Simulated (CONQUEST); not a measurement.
CdSe under changes of volume

One of the cells (28.942 Å³/atom); the others are scaled copies at fixed shape and fractional positions:

```
Cd Se
1.0
     4.34202    0.00000    0.00000
     0.00000    4.34202    0.00000
     0.00000    0.00000    6.14054
Cd Se
2 2
Direct
  0.00000 0.00000 0.00000
  0.50000 0.50000 0.50000
  0.00000 0.50000 0.75000
  0.50000 0.00000 0.25000
```

Measurements of this composition are mostly on another form, of space group No. 186.

* Program: CONQUEST 1.3
* Functional: PBEsol
* Potentials or basis: PseudoDojo NC PBEsol, DZP, grid of 48 × 48 × 60 points
* k mesh: 6 × 6 × 5
* Occupations: fermi-dirac, width 0.05 eV
* Spin: no spin polarisation

```csv
volume (Å³/atom),energy over the lowest point (meV/atom),pressure (GPa),gap on the mesh (eV)
27.206,10.58,2.7,0.76
27.784,3.14,1.4,0.71
28.363,0.00,0.3,0.66
28.942,?,?,?
29.521,5.20,-1.7,0.56
30.100,12.61,-2.4,0.52
30.679,22.75,-3.2,0.47
```

Task: What does the run at 28.942 Å³/atom give?

Result: Energy over the lowest point 0.76 meV/atom; pressure -0.7 GPa; gap on the mesh 0.61 eV.

Worked out: A Birch-Murnaghan fit of order 3 (a polynomial in V^(-2/3)) to the other rows has its minimum at 28.52 Å³/atom with B0 = V·E''(V) = 52 GPa and B' = 4.9. It gives 0.87 meV/atom at 28.942 Å³/atom, against the run's 0.76, and -dE/dV = -0.7 GPa, against -0.7. A straight line through the other rows of the gap, of slope -2.41 eV per unit of ln V, gives 0.61 eV, against the run's 0.61.

Energies are extrapolated to zero smearing.

Caveats: an odd mesh through Γ misses points on the zone boundary, where band edges often lie; the basis of atomic orbitals isn't converged, which shifts pressures, moduli and gaps; the run breaks the cell's symmetry a little (some runs). Spin-orbit coupling on Cd, Se is left out.

Time and hardware: 7 timed runs behind this (PBEsol equation of state) needed 37 to 44 s of wall time each (median 38 s), on one thread of Intel Xeon Platinum 8488C (Sapphire Rapids). Launch command: `Conquest`. The hosts were shared, so the times are rough.
